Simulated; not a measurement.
Debugging a phonon calculation by linear response of CsI, space group Pm-3m (the Python package of the program (0.2.0)).

Run as a notebook:

```python
from pathlib import Path

import dft as az
import numpy as np

vectors = np.array([
    [4.5667, 0.0, 0.0],
    [0.0, 4.5667, 0.0],
    [0.0, 0.0, 4.5667],
])
system = (
    az.Lattice(vectors)
    .atom("Cs", (0.0, 0.0, 0.0))
    .atom("I", (0.5, 0.5, 0.5))
)
```

    Traceback (most recent call last):
      File "<cell 1>", line 12, in <module>
        az.Lattice(vectors)
        ~~~~~~~~~~^^^^^^^^^
    TypeError: Lattice.__init__() takes 1 positional argument but 2 were given

What is wrong, and how is it mended?

The fault: a lattice is made by Lattice.of, not by the class itself. The correction:

```diff
--- before
+++ after
@@
 system = (
-    az.Lattice(vectors)
+    az.Lattice.of(vectors)
     .atom("Cs", (0.0, 0.0, 0.0))
```

Run as a notebook:

```python
from pathlib import Path

import dft as az
import numpy as np

vectors = np.array([
    [4.5667, 0.0, 0.0],
    [0.0, 4.5667, 0.0],
    [0.0, 0.0, 4.5667],
])
system = (
    az.Lattice.of(vectors)
    .atom("Cs", (0.0, 0.0, 0.0))
    .atom("I", (0.5, 0.5, 0.5))
)
```

```python
system.resolved().tree()["lattice"]
```

    ((4.5667, 0.0, 0.0), (0.0, 4.5667, 0.0), (0.0, 0.0, 4.5667))

```python
setup = (
    system.calculation()
    .occupations("fermi_dirac", width=0.02)
    .functional("PBE")
    .basis(19 * az.Ha)
    .kpoints(4, 4, 4)
    .phonons("dfpt")
)
outcome = setup.run(runs_dir="runs")
ph = outcome.phonons

print("Gamma modes (1/cm):", " ".join(f"{w:.1f}" for w in ph.gamma_omega_inv_cm))
print("in meV:", " ".join(f"{w * 0.1239842:.2f}" for w in ph.gamma_omega_inv_cm))
```

    Gamma modes (1/cm): 0.0 0.0 0.0 56.9 56.9 56.9
    in meV: 0.00 0.00 0.00 7.06 7.06 7.06

Notes:
- The cell isn't relaxed first, so the values belong to this volume.
- No non-analytic term is added, so at the zone centre the longitudinal optical modes of a polar crystal aren't split off.
- The structure is a deposited one; some such entries were measured under pressure or heat, so a shift against it needn't be the functional's error alone.
- The structure is taken as given; imaginary modes can come from an unrelaxed or unstable start.
- The whole script took 13 s on 1 thread of Arm Neoverse V1 (shared host), peak memory 0.61 GiB.
